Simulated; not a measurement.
TiOF2: ¹⁷O NMR of the central transition

Cell: a computed structure from the Materials Project (it need not be an observed phase).

```cif
data_TiOF2
_symmetry_space_group_name_H-M 'P2_1'
_symmetry_Int_Tables_number 4
_cell_length_a 5.2273
_cell_length_b 8.9359
_cell_length_c 5.7040
_cell_angle_alpha 90.000
_cell_angle_beta 91.989
_cell_angle_gamma 90.000
loop_
_atom_site_label
_atom_site_type_symbol
_atom_site_symmetry_multiplicity
_atom_site_Wyckoff_symbol
_atom_site_fract_x
_atom_site_fract_y
_atom_site_fract_z
Ti1 Ti 2 a 0.1190 0.4676 0.9801
Ti2 Ti 2 a 0.4559 0.1900 0.7069
O5 O 2 a 0.7004 0.1332 0.9206
O6 O 2 a 0.3149 0.3688 0.7723
F9 F 2 a 0.1969 0.0545 0.7286
F10 F 2 a 0.8282 0.4948 0.8076
F11 F 2 a 0.8706 0.8309 0.7902
F12 F 2 a 0.6072 0.1907 0.4319
```

One atom of each set is listed.

Method: Kohn–Sham DFT, r2SCAN, plane waves and PAW, scalar-relativistic, 500 eV cutoff, Γ-centred 5×3×4 k-points, Fermi–Dirac smearing 0.02 eV.

¹⁷O has I = 5/2 and Q = -25.58 mb (Pyykkö 2018); at 7.05 T its Larmor frequency is ν₀ = 40.7 MHz. Only the quadrupole interaction is simulated: positions count from each site's isotropic chemical shift, and J coupling is left out, as are shift anisotropy and dipolar coupling, which fast spinning averages.

(1) What does the ¹⁷O spectrum (fast magic-angle spinning) show for each site?

Answers

(1) 

```tsv
site	first shell	C_Q (MHz)	η	P_Q (MHz)	δ_QIS (ppm)	breadth (kHz)
O5	2 Ti at 1.81–1.83 Å, angle 141°	-1.63	0.46	1.69	-10.3	0.975
O6	2 Ti at 1.80–1.82 Å, angle 144°	-1.61	0.17	1.61	-9.42	0.860
```

δ_QIS = −(ν_Q²/30ν₀²)[I(I+1) − 3/4](1 + η²/3) × 10⁶ ppm with ν_Q = 3|C_Q|/[2I(2I−1)]; it falls as 1/B₀² in ppm, and the breadth as 1/B₀ in kHz.

At O5 and O6 V_zz runs parallel to the line that joins its two neighbours (within 5°) in each case.

The largest force is 0.6 eV/Å, so the atoms aren't at the calculated equilibrium and relaxing them would move these values.

Hardware: 1 thread of Arm Neoverse V2 (aarch64; 8 cores open to the job, memory cap 2.5 GiB, no GPU), a shared host with a load of 0.8 a core. Wall time 2.5 min, CPU time 2.5 min, peak memory 1.1 GiB.
